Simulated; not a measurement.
A vibration from a frozen displacement in W$_{2}$N$_{3}$

Level of theory: DFT PBE+D3(BJ), scalar-relativistic, plane waves, PAW. Settings: plane waves to 420 eV, k-mesh 18×18×4 (Γ-centred), Gaussian smearing 0.15 eV. Spin–orbit coupling is left out, which matters for the heavy elements here. No spin polarisation. Energies are free energies at this smearing, counted from the undisturbed cell; pressure is positive in compression.

Zero of the scan (relaxed at this level; it needn't be the usual structure):

```yaml
crystal:
  lattice:
    - [2.89470, 0.00000, 0.00000]
    - [-1.44735, 2.50688, 0.00000]
    - [0.00000, 0.00000, 15.30457]
  atoms:
    - { symbol: W, position: [0.66667, 0.33333, 0.15464] }
    - { symbol: W, position: [0.33333, 0.66667, 0.84536] }
    - { symbol: W, position: [0.33333, 0.66667, 0.65464] }
    - { symbol: W, position: [0.66667, 0.33333, 0.34536] }
    - { symbol: N, position: [0.66667, 0.33333, 0.91822] }
    - { symbol: N, position: [0.33333, 0.66667, 0.08178] }
    - { symbol: N, position: [0.33333, 0.66667, 0.41822] }
    - { symbol: N, position: [0.66667, 0.33333, 0.58178] }
    - { symbol: N, position: [0.66667, 0.33333, 0.75000] }
    - { symbol: N, position: [0.33333, 0.66667, 0.25000] }
```

Atom 1 (W) is moved by x along the Cartesian unit vector (0.000, -0.832, -0.555); the cell and all other atoms stay fixed. The cell's volume is 111.06 Å³; the moved atoms weigh 183.840 u together and the others 635.562 u.

```csv
x (Å),ΔE (meV/cell),total force on the moved atoms along the move (eV/Å),pressure (GPa)
-0.1000,103.13,2.0786,0.0927
-0.0500,25.76,1.0249,-0.0724
0.0000,0.00,0.0079,-0.0247
0.0250,6.10,-0.4952,0.0838
0.0750,55.49,-1.4722,0.4780
```

**Question.** What frequency belongs to this motion?

**Answer.** The force constant is k = −dF/dx = 20.198 eV/Å², from the parabola through x = -0.0500, 0 and 0.0250. In every cell the moved atoms swing against the rest, so the mass is μ = m₁m₂/(m₁ + m₂) = 142.594 u, and ν̃ = 521.5 cm⁻¹ × √(|k|/μ) = 196 cm⁻¹. The pattern needn't be a normal mode: ν̃² is then a weighted mean of the squared nonzero frequencies at the zone centre of this cell, so it lies between the lowest and the highest of them.

**Question.** How far does the harmonic law reach?

**Answer.** At x = -0.100 Å, kx²/2 = 100.99 meV against the computed 103.13 meV (+2.1 %): the well is still close to harmonic there.

In a metal these slopes depend on the k mesh and the smearing.

Cost: 5 of the runs behind this (PBE+D3(BJ) single point; inputs of 10 atoms) needed 52 s to 2.5 min of wall time each (median 1.7 min), on 2 threads of Arm Neoverse V1 or Intel Xeon at 2.5 GHz (Skylake/Cascade Lake). Launch command: `dft run input.yaml --threads 2 --pin off --max-ram 5120MiB --backend cpu --events-out ev --progress --plain --runs-dir out`. The hosts were shared, and the program was a development build.
